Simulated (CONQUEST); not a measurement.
The system is BW2.

```
W B
1.0
     4.74400    0.00000    0.00000
     0.00000    5.56800    0.00000
     0.00000    0.00000    5.56800
W B
8 4
Cartesian
  0.0000 3.7261 4.6259
  2.3720 0.9421 1.8419
  0.0000 4.6259 1.8419
  2.3720 1.8419 4.6259
  0.0000 1.8419 0.9421
  2.3720 4.6259 3.7261
  0.0000 0.9421 3.7261
  2.3720 3.7261 0.9421
  1.1860 2.7840 2.7840
  3.5580 0.0000 0.0000
  1.1860 0.0000 0.0000
  3.5580 2.7840 2.7840
```

```yaml
Program: CONQUEST 1.3
Task: single point
Functional: PBE
Potentials_or_basis: PseudoDojo NC PBE, DZP, grid cutoff 120 Ha
k_mesh: 6 × 5 × 5
Occupations: fermi-dirac, width 0.05 eV
Spin: no spin polarisation
```

On this cell: pressure 9.1 GPa; largest force 0.021 eV/Å; band gap on the k mesh none (metal or under the smearing width).

The same run follows on a disturbed copy (atoms moved at random, drawn with an rms of 0.05 Å):

```
W B
1.0
     4.74400    0.00000    0.00000
     0.00000    5.56800    0.00000
     0.00000    0.00000    5.56800
W B
8 4
Direct
  0.49382 0.15853 0.33837
  0.99382 0.65853 0.83837
  0.49702 0.33988 0.83131
  0.99702 0.83988 0.33131
  0.00278 0.32976 0.16722
  0.50278 0.82976 0.66722
  0.01009 0.16806 0.66911
  0.51009 0.66807 0.16911
  0.24926 0.49564 0.49817
  0.74926 0.99564 0.99817
  0.25724 0.99431 0.00329
  0.75724 0.49431 0.50329
```

Q: What does the disturbed cell give?

A: The energy (extrapolated to zero smearing) moves by +24.8 meV/atom; pressure 9.8 GPa; largest force 1.908 eV/Å; band gap on the k mesh none (metal or under the smearing width).

Forces in eV/Å, atoms in the order of the input:
```
W    1.001  1.335 -0.925
W    1.001  1.335 -0.925
W    0.618 -1.334  0.079
W    0.618 -1.334  0.079
W   -0.372 -0.504  0.613
W   -0.372 -0.504  0.613
W   -1.122 -0.158  0.517
W   -1.122 -0.158  0.517
B   -0.089  0.525 -0.023
B   -0.089  0.525 -0.023
B   -0.033  0.141 -0.270
B   -0.033  0.141 -0.270
```

Stress tensor (GPa, compression positive):
```
10.50  0.15  1.07
 0.15  9.26 -0.41
 1.07 -0.41  9.55
```

Caveats: the box holds several primitive cells, so bands are folded and the points are those of the box's own zone; the basis of atomic orbitals isn't converged, which shifts pressures, moduli and gaps.

Of two timed runs behind this (PBE single point), the shorter took 4.7 min of wall time and the longer 5.4 min, on one thread of AMD EPYC 9B14 (Zen 4). Launch command: `OMP_NUM_THREADS=1 Conquest`. The hosts were shared with other jobs, which can slow a run.
